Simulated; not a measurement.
# GdMg: the cost of one run

Method: DFT PBE, with the methods named in each step.

## 1. The starting structure

The structure is cubic, space group Pm-3m (No. 221). The conventional cell has a = 3.824 Å, b = 3.824 Å, c = 3.824 Å, α = 90.00°, β = 90.00°, γ = 90.00°. Gd (site symmetry m-3m) has 8 Mg at 3.31 Å as nearest neighbours. Around Mg (site symmetry m-3m) lie 8 Gd at 3.31 Å.

Structure file:

```
CELL_PARAMETERS angstrom
0.00000 3.82400 3.82400
3.82400 0.00000 0.00000
0.00000 3.82400 -3.82400
ATOMIC_POSITIONS crystal
Gd 0.00000 0.00000 0.00000
Gd 0.50000 0.00000 0.50000
Mg 0.50000 0.50000 0.00000
Mg 0.00000 0.50000 0.50000
```

In patterns such as +-, the signs follow the magnetic atoms in the order of the input.

Atoms are numbered in the order of the input: Gd1, Gd2, Mg3, Mg4.

## 2. Parallel moments, PAW

Input file input.yaml:

```yaml
crystal:
  lattice:
    - [0.0, 3.824, 3.824]
    - [3.824, 0.0, 0.0]
    - [0.0, 3.824, -3.824]
  atoms:
    - { symbol: Gd, position: [0.0, 0.0, 0.0], spin: 7.0 }
    - { symbol: Gd, position: [0.5, 0.0, 0.5], spin: 7.0 }
    - { symbol: Mg, position: [0.5, 0.5, 0.0] }
    - { symbol: Mg, position: [0.0, 0.5, 0.5] }
magnetization:
  spin_polarized: true
kpoints:
  mp_grid: { grid: [6, 8, 6] }
scf:
  occupations: { method: fermi_dirac, width: 0.05 }
hamiltonian:
  xc: pbe
  pseudopotentials: { kind: paw }
output:
  forces: true
  stress: true
  eigenvalues: true
  populations: true
  write_density: true
  write_potential: true
  elf: true
  volumetric_format: npy
```

Command:

```sh
dft run input.yaml --threads 2 --pin off --max-ram 6144MiB --backend cpu --events-out ev --progress --plain --runs-dir out
```

What time and memory should one allow on 2 threads of Intel Xeon Platinum 8488C (Sapphire Rapids), shared host?

About 15 s, with a peak of 0.74 GiB.
